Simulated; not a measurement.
MgZnO2, space group P3m1: an equation of state with a fit, run with the DFT code, driven from Python.

The script, `mgzno2.py`:
```python
"""Equation of state of MgZnO2."""

import dft as az
import numpy as np
from pymatgen.analysis.eos import EOS

vectors0 = np.array([
    [3.3057, 0.0, 0.0],
    [-1.6529, 2.8628, 0.0],
    [0.0, 0.0, 5.2091],
])
sites = [
    ("Mg", (1 / 3, 2 / 3, 0.4967)),
    ("Zn", (2 / 3, 1 / 3, 0.0032)),
    ("O", (1 / 3, 2 / 3, 0.8827)),
    ("O", (2 / 3, 1 / 3, 0.3893)),
]


def make_crystal(cell):
    crystal = az.Crystal(lattice=az.Lattice.of(cell))
    for symbol, position in sites:
        crystal = crystal.atom(symbol, position)
    return crystal


def main() -> None:
    # scale the volume, keep shape and fractions
    volumes, energies = [], []
    for scale in np.linspace(0.94, 1.06, 7):
        cell = vectors0 * scale ** (1 / 3)
        base = make_crystal(cell).calculation()
        base = base.functional("r2scan").pseudopotentials("paw")
        base = base.occupations("fixed").scf(tolerance=1e-07)
        base = base.basis(600)
        base = base.kpoints(6, 6, 4)
        data = base.run(threads=1, backend="cpu").report
        volumes.append(abs(np.linalg.det(cell)) / len(sites))
        energies.append(data["free_energy_ev"] / len(sites))
        print(f"V = {volumes[-1]:8.4f} A^3/atom  F = {energies[-1]:.5f} eV/atom")

    for form in ["vinet", "murnaghan"]:
        fit = EOS(eos_name=form).fit(volumes, energies)
        print(f"{form:18s} V0 {fit.v0:8.4f} A^3/atom  B0 {fit.b0_GPa:7.1f} GPa  B1 {fit.b1:5.2f}")


if __name__ == "__main__":
    main()
```

From its runs, with one value withheld:

| V (Å³/atom) | F less the lowest row shown (meV/atom) |
| --- | --- |
| 11.585 | 1.79 |
| 11.831 | 0.00 |
| 12.078 | 2.58 |
| 12.324 | 9.10 |
| 12.571 | 19.16 |
| 12.817 | ? |
| 13.064 | 48.42 |

What is the missing energy at 12.817 Å³ an atom?

A third-order Birch-Murnaghan fit, E = E0 + (9 V0 B0 / 16) [(t - 1)³ B' + (t - 1)² (6 - 4t)] with t = (V0/V)^(2/3), through the 6 rows shown gives V0 = 11.804 Å³, B0 = 137.9 GPa, B' = 4.21 and E0 = -0.03 meV. At V = 12.817 Å³, t = 0.94661, and the fit interpolates to 32.37 meV. The run gave 32.37 meV, a miss of 0.00 meV.

Caveats:
- Shape and fractional positions are held along the curve, so the bulk modulus is an upper value where they are free to relax.
- The structure comes from a database of computed cells and needn't be a stable or known phase.
- Cost: roughly 60 core-seconds.
